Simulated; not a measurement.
Li2MnO2: pressure against volume

Li2MnO2, P-3m1, a = 3.203 Å, c = 5.300 Å. The structure is a COD entry; whether it is the stable form wasn't checked. The program: PBE, PAW, 420 eV, Γ-centred 12×12×6 mesh on 5 atoms, Gaussian smearing 0.02 eV; collinear spin, largest moment 4.2 μB. Shape and atoms are relaxed at each volume; pressure is positive in compression.

| V (Å³/atom) | P (GPa) |
| --- | --- |
| 8.288 | 17.75 |
| 8.571 | 12.19 |
| 8.854 | 7.46 |
| 9.136 | 3.44 |
| 9.419 | 0.00 |
| 9.701 | ? |
| 9.984 | -5.32 |
| 10.361 | -7.84 |

Question: Take V0 = 9.419 Å³/atom, fit the third-order Birch–Murnaghan form to the other rows, and predict the missing pressure.

Answer: With the Eulerian strain f = ½[(V0/V)^(2/3) − 1] and y = P/[3f(1 + 2f)^(5/2)], the form is the line y = B0 + 1.5 B0 (B0′ − 4) f. Rows (f, y): 0.04451, 107.4; 0.03246, 107.0; 0.02105, 106.6; 0.01027, 106.1; -0.01905, 102.6; -0.03078, 99.5. Means f = 0.009743, y = 104.87; Σ(Δf)² = 0.004324, ΣΔfΔy = 0.4395; the slope is their ratio. y = 103.9 + 101.6 f GPa, so B0 = 103.9 GPa and B0′ = 4 + 2 × (101.6)/(3 × 103.9) = 4.65. At V = 9.701, f = -0.00974, y = 102.91 and P = -2.86 GPa. The run gave -2.90 GPa, so the fit is 0.04 GPa too high, within the rms miss on the fitted rows (0.08 GPa).

The cell holds one magnetic atom, so it can only be ferromagnetic; an antiferromagnetic order may lie lower.

Cost: 8 runs of about 19 core-minutes in all, on Intel Xeon Processor @ 2.50GHz (Skylake/Cascade Lake) (shared hosts).